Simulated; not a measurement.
## Band table of TaS2

```xyz
6
Lattice="3.2918 0.0000 0.0000 -1.6459 2.8507 0.0000 0.0000 0.0000 12.0158" Properties=species:S:1:pos:R:3 pbc="T T T"
Ta    0.0000    0.0000    3.0040
Ta    0.0000    0.0000    9.0119
S     0.0000    1.9005    1.4563
S     1.6459    0.9502    7.4642
S     0.0000    1.9005    4.5516
S     1.6459    0.9502   10.5595
```

Atom numbers follow the list: Ta1, Ta2, S3, S4, S5, S6.

The cell is COD entry 9007815, as deposited and not checked against the literature; nothing was relaxed. The listed cell was then made from it by scaling, straining or moving an atom.

Spin–orbit coupling is left out, though it moves levels of the heavy atoms by tenths of an eV or more.

All numbers below come from DFT, PBEsol, all-electron LAPW, scalar-relativistic.

The runs use a Γ-centred 7×7×2 k mesh, Fermi–Dirac smearing of 0.01 eV, basis error target 0.5 meV/atom, no spin polarisation; the mesh is coarse along some axis.

Path points, in fractions of the reciprocal vectors: Γ (0.000, 0.000, 0.000), M (0.500, 0.000, 0.000), K (0.333, 0.333, 0.000), A (0.000, 0.000, 0.500), L (0.500, 0.000, 0.500), H (0.333, 0.333, 0.500). Levels in eV from the Fermi level; bands 41 to 84, counted from the lowest band of the run. The gap is zero.

```
# k(1/Å) point b41 b42 b43 b44 b45 b46 b47 b48 b49 b50 b51 b52 b53 b54 b55 b56 b57 b58 b59 b60 b61 b62 b63 b64 b65 b66 b67 b68 b69 b70 b71 b72 b73 b74 b75 b76 b77 b78 b79 b80 b81 b82 b83 b84
0.000 Γ -19.59 -19.59 -19.56 -19.56 -19.56 -19.56 -19.56 -19.56 -19.56 -19.56 -19.54 -19.54 -19.54 -19.54 -14.31 -14.02 -12.78 -12.24 -6.35 -5.08 -2.62 -2.46 -2.46 -2.42 -2.42 -1.27 -1.27 -1.24 -1.24 -0.10 0.62 1.79 3.27 3.27 3.46 3.46 3.50 3.50 3.58 3.58 4.82 5.08 7.93 8.46
0.220 - -19.59 -19.59 -19.56 -19.56 -19.56 -19.56 -19.56 -19.56 -19.55 -19.55 -19.54 -19.54 -19.54 -19.54 -14.16 -13.87 -12.73 -12.21 -6.17 -4.91 -2.91 -2.86 -2.84 -2.34 -2.28 -1.70 -1.53 -1.45 -1.28 -0.10 0.57 1.36 3.18 3.31 3.31 3.45 3.53 3.58 3.64 3.82 5.55 5.80 8.61 9.03
0.441 - -19.58 -19.58 -19.56 -19.56 -19.56 -19.56 -19.55 -19.55 -19.55 -19.55 -19.55 -19.55 -19.54 -19.54 -13.75 -13.47 -12.57 -12.12 -5.71 -4.49 -3.82 -3.68 -3.41 -2.53 -2.05 -2.01 -1.94 -1.92 -1.57 -0.31 0.19 0.55 2.76 3.13 3.42 3.43 3.87 3.89 4.23 4.53 6.85 7.40 8.48 8.86
0.661 - -19.58 -19.58 -19.57 -19.57 -19.56 -19.56 -19.55 -19.55 -19.55 -19.55 -19.55 -19.55 -19.54 -19.54 -13.17 -12.92 -12.36 -12.01 -5.41 -4.88 -4.28 -4.06 -3.85 -3.37 -2.55 -2.42 -1.96 -1.64 -1.48 -0.60 -0.41 -0.10 2.94 3.20 3.45 3.82 4.08 4.44 4.79 5.22 6.62 8.11 8.16 8.41
0.882 - -19.58 -19.58 -19.57 -19.57 -19.56 -19.56 -19.55 -19.55 -19.55 -19.55 -19.54 -19.54 -19.54 -19.54 -12.62 -12.45 -12.15 -11.93 -5.77 -5.58 -4.61 -4.07 -3.99 -3.75 -2.89 -2.75 -2.18 -1.40 -1.16 -0.79 -0.56 -0.21 3.50 3.56 3.70 4.05 4.22 4.83 5.07 5.67 5.82 6.56 7.94 8.28
1.102 M -19.58 -19.58 -19.57 -19.57 -19.56 -19.56 -19.55 -19.55 -19.55 -19.55 -19.54 -19.54 -19.54 -19.54 -12.36 -12.26 -12.06 -11.90 -6.00 -5.85 -4.82 -4.22 -3.92 -3.84 -3.01 -2.87 -2.24 -1.32 -1.05 -0.85 -0.45 -0.09 3.80 3.87 4.02 4.16 4.25 4.95 5.04 5.15 5.81 5.92 7.53 8.58
1.229 - -19.58 -19.58 -19.57 -19.57 -19.56 -19.56 -19.55 -19.55 -19.55 -19.55 -19.55 -19.55 -19.54 -19.54 -12.34 -12.24 -12.05 -11.89 -5.93 -5.79 -4.85 -4.32 -3.88 -3.84 -3.05 -2.85 -2.19 -1.65 -1.35 -0.90 -0.29 0.06 3.70 3.79 4.18 4.23 4.30 5.01 5.02 5.09 5.71 6.16 7.84 8.76
1.357 - -19.58 -19.58 -19.57 -19.57 -19.56 -19.56 -19.55 -19.55 -19.55 -19.55 -19.55 -19.55 -19.54 -19.54 -12.28 -12.19 -12.01 -11.87 -5.71 -5.63 -4.92 -4.55 -3.85 -3.78 -3.11 -2.78 -2.34 -2.09 -1.94 -1.05 -0.04 0.27 3.48 3.55 4.23 4.52 4.53 4.84 4.99 5.30 5.75 6.73 8.43 8.53
1.484 - -19.58 -19.58 -19.57 -19.57 -19.56 -19.56 -19.55 -19.55 -19.55 -19.55 -19.55 -19.55 -19.54 -19.54 -12.19 -12.12 -11.95 -11.85 -5.39 -5.38 -5.03 -4.82 -3.89 -3.65 -3.13 -3.09 -2.66 -2.59 -2.00 -1.30 0.24 0.46 3.10 3.16 4.35 4.46 4.70 4.75 5.37 5.77 6.05 7.36 7.64 8.90
1.611 - -19.58 -19.58 -19.57 -19.57 -19.56 -19.56 -19.55 -19.55 -19.55 -19.55 -19.55 -19.55 -19.54 -19.54 -12.10 -12.06 -11.90 -11.84 -5.12 -5.12 -5.04 -4.95 -4.05 -3.77 -3.49 -3.10 -3.10 -2.52 -1.94 -1.59 0.56 0.65 2.68 2.73 4.39 4.48 4.58 4.94 6.01 6.11 6.30 7.23 7.79 8.48
1.738 K -19.58 -19.58 -19.57 -19.57 -19.56 -19.56 -19.55 -19.55 -19.55 -19.55 -19.55 -19.55 -19.54 -19.54 -12.05 -12.05 -11.86 -11.86 -5.14 -5.14 -4.96 -4.62 -4.19 -4.19 -3.35 -3.35 -3.07 -2.46 -1.83 -1.83 0.75 0.75 2.47 2.51 4.39 4.39 4.87 4.87 6.08 6.34 6.34 7.59 7.59 8.30
1.993 - -19.58 -19.58 -19.57 -19.57 -19.56 -19.56 -19.55 -19.55 -19.55 -19.55 -19.55 -19.55 -19.54 -19.54 -12.28 -12.17 -11.99 -11.85 -5.27 -5.04 -4.89 -4.82 -4.03 -3.48 -3.25 -3.15 -3.00 -2.60 -1.81 -1.33 0.24 0.31 2.95 3.27 4.13 4.33 4.49 4.75 5.92 5.99 6.44 6.88 8.31 8.82
2.247 - -19.57 -19.57 -19.57 -19.57 -19.56 -19.56 -19.55 -19.55 -19.55 -19.55 -19.55 -19.55 -19.55 -19.55 -12.88 -12.66 -12.24 -11.95 -5.22 -4.89 -4.28 -4.08 -4.04 -3.70 -3.29 -2.64 -2.31 -2.17 -1.49 -0.76 -0.19 -0.04 2.65 3.48 3.86 3.89 4.06 4.29 5.53 5.53 7.48 7.74 8.16 8.76
2.502 - -19.58 -19.58 -19.57 -19.57 -19.56 -19.56 -19.55 -19.55 -19.55 -19.55 -19.55 -19.55 -19.54 -19.54 -13.58 -13.31 -12.51 -12.09 -5.52 -4.32 -4.03 -3.95 -3.47 -2.86 -2.53 -2.29 -2.01 -1.92 -1.29 -0.34 0.14 0.26 2.69 3.09 3.30 3.46 3.73 4.07 4.67 4.91 7.56 7.84 8.51 8.76
2.756 - -19.59 -19.59 -19.56 -19.56 -19.56 -19.56 -19.56 -19.56 -19.55 -19.55 -19.54 -19.54 -19.54 -19.54 -14.11 -13.83 -12.71 -12.20 -6.12 -4.85 -3.02 -2.97 -2.92 -2.30 -2.25 -1.81 -1.60 -1.58 -1.25 -0.11 0.55 1.24 3.10 3.34 3.36 3.36 3.38 3.70 3.74 3.95 5.76 6.02 8.81 9.15
3.011 Γ -19.59 -19.59 -19.56 -19.56 -19.56 -19.56 -19.56 -19.56 -19.56 -19.56 -19.54 -19.54 -19.54 -19.54 -14.31 -14.02 -12.78 -12.24 -6.35 -5.08 -2.62 -2.46 -2.46 -2.42 -2.42 -1.27 -1.27 -1.24 -1.24 -0.10 0.62 1.79 3.27 3.27 3.46 3.46 3.50 3.50 3.58 3.58 4.82 5.08 7.93 8.46
3.063 - -19.59 -19.59 -19.56 -19.56 -19.56 -19.56 -19.56 -19.56 -19.56 -19.56 -19.54 -19.54 -19.54 -19.54 -14.31 -14.03 -12.77 -12.25 -6.33 -5.13 -2.56 -2.46 -2.46 -2.42 -2.42 -1.27 -1.27 -1.24 -1.24 -0.23 0.72 1.78 3.28 3.28 3.44 3.44 3.52 3.52 3.58 3.58 4.83 5.08 7.93 8.45
3.115 - -19.59 -19.59 -19.56 -19.56 -19.56 -19.56 -19.56 -19.56 -19.56 -19.56 -19.54 -19.54 -19.54 -19.54 -14.29 -14.06 -12.73 -12.29 -6.26 -5.25 -2.46 -2.46 -2.43 -2.43 -2.39 -1.27 -1.27 -1.24 -1.24 -0.50 0.92 1.74 3.28 3.28 3.41 3.41 3.54 3.54 3.59 3.59 4.85 5.06 7.96 8.39
3.168 - -19.59 -19.59 -19.56 -19.56 -19.56 -19.56 -19.56 -19.56 -19.56 -19.56 -19.54 -19.54 -19.54 -19.54 -14.26 -14.10 -12.66 -12.35 -6.15 -5.43 -2.46 -2.46 -2.43 -2.43 -2.14 -1.26 -1.26 -1.24 -1.24 -0.82 1.13 1.68 3.29 3.29 3.38 3.38 3.56 3.56 3.59 3.59 4.88 5.04 8.01 8.32
3.220 - -19.59 -19.59 -19.56 -19.56 -19.56 -19.56 -19.56 -19.56 -19.56 -19.56 -19.54 -19.54 -19.54 -19.54 -14.23 -14.14 -12.58 -12.42 -6.00 -5.63 -2.45 -2.45 -2.44 -2.44 -1.84 -1.26 -1.26 -1.25 -1.25 -1.16 1.31 1.58 3.31 3.31 3.35 3.35 3.57 3.57 3.59 3.59 4.92 5.00 8.07 8.23
3.272 A -19.59 -19.59 -19.56 -19.56 -19.56 -19.56 -19.56 -19.56 -19.56 -19.56 -19.54 -19.54 -19.54 -19.54 -14.19 -14.19 -12.50 -12.50 -5.82 -5.82 -2.44 -2.44 -2.44 -2.44 -1.51 -1.51 -1.25 -1.25 -1.25 -1.25 1.46 1.46 3.33 3.33 3.33 3.33 3.58 3.58 3.58 3.58 4.96 4.96 8.15 8.15
3.493 - -19.59 -19.59 -19.56 -19.56 -19.56 -19.56 -19.56 -19.56 -19.55 -19.55 -19.54 -19.54 -19.54 -19.54 -14.04 -14.04 -12.45 -12.45 -5.65 -5.65 -2.88 -2.88 -2.31 -2.31 -2.02 -2.02 -1.49 -1.49 -1.02 -1.02 1.16 1.16 3.30 3.30 3.39 3.39 3.51 3.51 3.74 3.74 5.67 5.67 8.73 8.73
3.713 - -19.58 -19.58 -19.56 -19.56 -19.56 -19.56 -19.55 -19.55 -19.55 -19.55 -19.55 -19.55 -19.54 -19.54 -13.63 -13.63 -12.33 -12.33 -5.24 -5.24 -3.77 -3.77 -2.78 -2.78 -2.03 -2.03 -1.93 -1.93 -1.10 -1.10 0.45 0.45 3.12 3.12 3.26 3.26 3.90 3.90 4.40 4.40 7.13 7.13 8.84 8.84
3.933 - -19.58 -19.58 -19.57 -19.57 -19.56 -19.56 -19.55 -19.55 -19.55 -19.55 -19.55 -19.55 -19.54 -19.54 -13.07 -13.07 -12.16 -12.16 -5.12 -5.12 -4.34 -4.34 -3.48 -3.48 -2.49 -2.49 -1.56 -1.56 -1.37 -1.37 -0.16 -0.16 3.29 3.29 3.31 3.31 4.39 4.39 5.02 5.02 7.28 7.28 8.09 8.09
4.154 - -19.58 -19.58 -19.57 -19.57 -19.56 -19.56 -19.55 -19.55 -19.55 -19.55 -19.54 -19.54 -19.54 -19.54 -12.55 -12.55 -12.02 -12.02 -5.66 -5.66 -4.50 -4.50 -3.76 -3.76 -2.83 -2.83 -1.59 -1.59 -1.28 -1.28 -0.27 -0.27 3.62 3.62 3.70 3.70 4.58 4.58 5.37 5.37 6.38 6.38 7.73 7.73
4.374 L -19.58 -19.58 -19.57 -19.57 -19.56 -19.56 -19.55 -19.55 -19.55 -19.55 -19.54 -19.54 -19.54 -19.54 -12.32 -12.32 -11.97 -11.97 -5.91 -5.91 -4.65 -4.65 -3.79 -3.79 -2.94 -2.94 -1.64 -1.64 -1.18 -1.18 -0.17 -0.17 3.83 3.83 4.09 4.09 4.43 4.43 5.47 5.47 5.82 5.82 7.68 7.68
4.502 - -19.58 -19.58 -19.57 -19.57 -19.56 -19.56 -19.55 -19.55 -19.55 -19.55 -19.55 -19.55 -19.54 -19.54 -12.30 -12.30 -11.96 -11.96 -5.84 -5.84 -4.69 -4.69 -3.79 -3.79 -2.95 -2.95 -1.62 -1.62 -1.50 -1.50 -0.03 -0.03 3.76 3.76 4.22 4.22 4.48 4.48 5.25 5.25 6.00 6.00 8.00 8.00
4.629 - -19.58 -19.58 -19.57 -19.57 -19.56 -19.56 -19.55 -19.55 -19.55 -19.55 -19.55 -19.55 -19.54 -19.54 -12.24 -12.24 -11.93 -11.93 -5.66 -5.66 -4.80 -4.80 -3.80 -3.80 -2.94 -2.94 -2.15 -2.15 -1.61 -1.61 0.18 0.18 3.52 3.52 4.38 4.38 4.78 4.78 4.92 4.92 6.40 6.40 8.71 8.71
4.756 - -19.58 -19.58 -19.57 -19.57 -19.56 -19.56 -19.55 -19.55 -19.55 -19.55 -19.55 -19.55 -19.54 -19.54 -12.16 -12.16 -11.90 -11.90 -5.37 -5.37 -4.96 -4.96 -3.79 -3.79 -2.89 -2.89 -2.84 -2.84 -1.64 -1.64 0.39 0.39 3.12 3.12 4.28 4.28 4.96 4.96 5.29 5.29 6.82 6.82 8.31 8.31
4.883 - -19.58 -19.58 -19.57 -19.57 -19.56 -19.56 -19.55 -19.55 -19.55 -19.55 -19.55 -19.55 -19.54 -19.54 -12.08 -12.08 -11.87 -11.87 -5.11 -5.11 -5.02 -5.02 -3.88 -3.88 -3.38 -3.38 -2.80 -2.80 -1.73 -1.73 0.64 0.64 2.70 2.70 4.09 4.09 5.24 5.24 5.80 5.80 6.93 6.93 7.85 7.85
5.011 H -19.58 -19.58 -19.57 -19.57 -19.56 -19.56 -19.55 -19.55 -19.55 -19.55 -19.55 -19.55 -19.54 -19.54 -12.05 -12.05 -11.86 -11.86 -5.17 -5.17 -4.81 -4.81 -4.06 -4.06 -3.50 -3.50 -2.75 -2.75 -1.78 -1.78 0.78 0.78 2.49 2.49 4.03 4.03 5.39 5.39 6.06 6.06 6.78 6.78 7.76 7.76
5.265 - -19.58 -19.58 -19.57 -19.57 -19.56 -19.56 -19.55 -19.55 -19.55 -19.55 -19.55 -19.55 -19.54 -19.54 -12.24 -12.24 -11.91 -11.91 -5.16 -5.16 -4.89 -4.89 -3.74 -3.74 -3.17 -3.17 -2.87 -2.87 -1.54 -1.54 0.30 0.30 3.09 3.09 4.11 4.11 4.75 4.75 5.73 5.73 7.17 7.17 8.02 8.02
5.520 - -19.57 -19.57 -19.57 -19.57 -19.56 -19.56 -19.55 -19.55 -19.55 -19.55 -19.55 -19.55 -19.55 -19.55 -12.79 -12.79 -12.07 -12.07 -5.03 -5.03 -4.34 -4.34 -3.78 -3.78 -2.92 -2.92 -2.26 -2.26 -1.12 -1.12 -0.11 -0.11 3.08 3.08 3.78 3.78 4.29 4.29 5.47 5.47 7.80 7.80 8.45 8.45
5.774 - -19.58 -19.58 -19.57 -19.57 -19.56 -19.56 -19.55 -19.55 -19.55 -19.55 -19.55 -19.55 -19.54 -19.54 -13.46 -13.46 -12.28 -12.28 -5.08 -5.08 -4.00 -4.00 -2.88 -2.88 -2.50 -2.50 -1.97 -1.97 -0.92 -0.92 0.24 0.24 3.02 3.02 3.28 3.28 3.88 3.88 4.81 4.81 7.72 7.72 8.88 8.88
6.029 - -19.59 -19.59 -19.56 -19.56 -19.56 -19.56 -19.56 -19.56 -19.55 -19.55 -19.54 -19.54 -19.54 -19.54 -13.99 -13.99 -12.44 -12.44 -5.60 -5.60 -3.00 -3.00 -2.28 -2.28 -2.11 -2.11 -1.61 -1.61 -0.97 -0.97 1.06 1.06 3.27 3.27 3.36 3.36 3.49 3.49 3.87 3.87 5.89 5.89 8.86 8.86
6.283 A -19.59 -19.59 -19.56 -19.56 -19.56 -19.56 -19.56 -19.56 -19.56 -19.56 -19.54 -19.54 -19.54 -19.54 -14.19 -14.19 -12.50 -12.50 -5.82 -5.82 -2.44 -2.44 -2.44 -2.44 -1.51 -1.51 -1.25 -1.25 -1.25 -1.25 1.46 1.46 3.33 3.33 3.33 3.33 3.58 3.58 3.58 3.58 4.96 4.96 8.15 8.15
```

Time and hardware: the run behind this (6 atoms in its input) took 60 s on 2 threads of Arm Neoverse V2, with a peak memory of 0.65 GiB. Launch command: `dft run input.yaml --threads 2 --pin off --max-ram 8192MiB --backend cpu --events-out ev --progress --plain --runs-dir out`. The host was shared with other jobs. The program was a development build.
